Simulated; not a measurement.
**SiOs: how the settings move a single-point run**

How sensitive is a single-point run of SiOs to its settings? A reference run comes first, then two runs with altered input.

Method: reference: DFT, PBEsol, all-electron LAPW, scalar-relativistic.

**1. The starting structure**

It takes space group Pm-3m (No. 221, cubic). Conventional cell: a = 2.962 Å, b = 2.962 Å, c = 2.962 Å, α = 90.00°, β = 90.00°, γ = 90.00°. Si (site symmetry m-3m) has 8 Os at 2.57 Å as nearest neighbours. Os (site symmetry m-3m) has 8 Si at 2.57 Å as nearest neighbours.

Structure file:

```xyz
2
Lattice="2.9621 0.0000 0.0000 0.0000 2.9621 0.0000 0.0000 0.0000 2.9621" Properties=species:S:1:pos:R:3 pbc="T T T"
Si    1.4810    1.4810    1.4810
Os    0.0000    0.0000    0.0000
```

**2. Baseline**

File input.yaml:

```yaml
crystal:
  lattice:
    - [2.962069349, 0.0, 0.0]
    - [0.0, 2.962069349, 0.0]
    - [0.0, 0.0, 2.962069349]
  atoms:
    - { symbol: Si, position: [0.5, 0.5, 0.5] }
    - { symbol: Os, position: [0.0, 0.0, 0.0] }
kpoints:
  mp_grid: { grid: [11, 11, 11] }
scf:
  occupations: { method: fermi_dirac, width: 0.03 }
hamiltonian:
  xc: pbesol
  pseudopotentials: { kind: all_electron, lapw: { basis_error: 0.0005 } }
output:
  forces: true
  stress: true
  eigenvalues: true
```

Run with:

```sh
$ dft run input.yaml --threads 1 --pin off --max-ram 2048MiB --backend cpu --events-out ev --progress --plain --runs-dir out
```

**3. Changing settings: occupations.method tetrahedron_uncorrected, xc revpbe, hubbard.sites [{species: Os, l: d, u_eff: 2.0}], hubbard.double_counting fll, width left out**

Edit input.yaml of step 2 so:

```diff
@@ -11,6 +11,7 @@
 scf:
-  occupations: { method: fermi_dirac, width: 0.03 }
+  occupations: { method: tetrahedron_uncorrected }
 hamiltonian:
-  xc: pbesol
+  xc: revpbe
   pseudopotentials: { kind: all_electron, lapw: { basis_error: 0.0005 } }
+  hubbard: { sites: [{ species: Os, l: d, u_eff: 2.0 }], double_counting: fll }
 output:
```

**4. Variant: mp_grid.shift [0.5, 0.5, 0.5]**

Edit input.yaml of step 2 so:

```diff
@@ -9,3 +9,3 @@
 kpoints:
-  mp_grid: { grid: [11, 11, 11] }
+  mp_grid: { grid: [11, 11, 11], shift: [0.5, 0.5, 0.5] }
 scf:
```

**Question.** What will these runs give? Wanted: for each run, ending; energy change; pressure; gap; force.

As calculated:

| run | ending | energy change | pressure (GPa) | gap (eV) | force (eV/Å) | cycles | time |
| --- | --- | --- | --- | --- | --- | --- | --- |
| reference | converged | 0 | -8.3 | 0.00 | 0.00 | 8 | 15 s |
| 1: occupations.method tetrahedron_uncorrected, xc revpbe, hubbard.sites [{species: Os, l: d, u_eff: 2.0}], hubbard.double_counting fll, width left out | converged | not comparable | -0.5 | 0.00 | 0.00 | 9 | 18 s |
| 2: mp_grid.shift [0.5, 0.5, 0.5] | converged | +1.3 meV/atom | -8.6 | 0.00 | 0.00 | 9 | 16 s |

Residual by cycle in the longest SCF loop of each run; runs are numbered as in the table. The quantity is the density residual dr2, in eV.

| cycle | reference | run 1 | run 2 |
| --- | --- | --- | --- |
| 1 | 0.0903 | 0.134 | 0.0989 |
| 2 | 0.0946 | 0.146 | 0.124 |
| 3 | 0.00697 | 0.00696 | 0.0149 |
| 4 | 0.00222 | 0.011 | 0.00723 |
| 5 | 2.7e-5 | 6.1e-4 | 3.6e-4 |
| 6 | 1.0e-5 | 8.4e-5 | 7.2e-5 |
| 7 | 5.3e-7 | 2.6e-5 | 1.8e-5 |
| 8 | 7.0e-9 | 1.3e-6 | 9.6e-7 |
| 9 | - | 6.9e-8 | 7.0e-8 |

«mp_grid.shift [0.5, 0.5, 0.5]» moves the energy by +1.3 meV/atom. A changed U is a change of model: its shifts are not errors of convergence. The reference has no spin polarisation; with Os present, a magnetic state may lie lower.

Timing: 3 timed runs behind this (inputs of 2 atoms) took 15 to 18 s of wall time each, on one thread of Arm Neoverse V1. The hosts were shared, and the program was a development build.
